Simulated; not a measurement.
## Strain response of SrC2

Theory: DFT PBEsol, scalar-relativistic, plane waves, PAW. (420 eV cutoff, 8×8×4 k-mesh, Gaussian smearing of 0.02 eV, no spin polarisation)

Starting point, cell and atoms relaxed:

```
Sr C
1.0
     4.05003    0.00000    0.00000
     0.00000    4.05003    0.00000
     0.00000    0.00000    6.74428
Sr C
2 4
Direct
  0.00000 0.00000 0.00000
  0.50000 0.50000 0.50000
  0.00000 0.00000 0.40658
  0.50000 0.50000 0.09342
  0.50000 0.50000 0.90658
  0.00000 0.00000 0.59342
```

Deformation: shear that moves c along a by the strain times its height over the a-b plane, the cell held and the atoms relaxed, all within the symmetry that the strain leaves. Energies are extrapolated to zero smearing. Stress is positive in compression, on the Cartesian axes of the cell above. The reference was relaxed within its own symmetry and isn't a minimum along this strain. Gaps are Kohn–Sham gaps over the whole zone.

| strain (%) | ΔE (meV/atom) | a (Å) | b (Å) | c (Å) | σxx (GPa) | σyy (GPa) | σzz (GPa) | σyz (GPa) | σxz (GPa) | σxy (GPa) | gap (eV) |
| --- | --- | --- | --- | --- | --- | --- | --- | --- | --- | --- | --- |
| +0.0 | 0.0 | 4.050 | 4.050 | 6.744 | 0.00 | 0.00 | 0.00 | 0.00 | 0.00 | 0.00 | 1.42 |
| +2.0 | -0.1 | 4.050 | 4.050 | 6.746 | 0.02 | 0.00 | -0.03 | 0.00 | 0.07 | 0.00 | 1.43 |
| +4.0 | -0.3 | 4.050 | 4.050 | 6.750 | 0.10 | 0.02 | -0.16 | 0.00 | 0.13 | 0.00 | 1.45 |
| +6.0 | -0.6 | 4.050 | 4.050 | 6.756 | 0.21 | 0.05 | -0.34 | 0.00 | 0.13 | 0.00 | 1.50 |
| +8.0 | -0.9 | 4.050 | 4.050 | 6.766 | 0.36 | 0.10 | -0.60 | 0.00 | 0.08 | 0.00 | 1.56 |
| +12.0 | -0.7 | 4.050 | 4.050 | 6.793 | 0.68 | 0.22 | -1.19 | 0.00 | -0.19 | 0.00 | 1.70 |

Timing: 12 of the runs behind this (inputs of 6 atoms) took 2.8 to 81 s of wall time each (median 42 s), on one thread of AMD EPYC 9R45 (Zen 5) or Arm Neoverse V2. Of these: PBEsol single point, 2.8 s; PBEsol relaxation (5 runs), 52 to 81 s each. Launch command: `dft run input.yaml --threads 1 --pin off --max-ram 2560MiB --backend cpu --events-out ev --progress --plain --runs-dir out`. Each time covers all that its run computed. The hosts were shared, so the times are rough. The program was a development build.
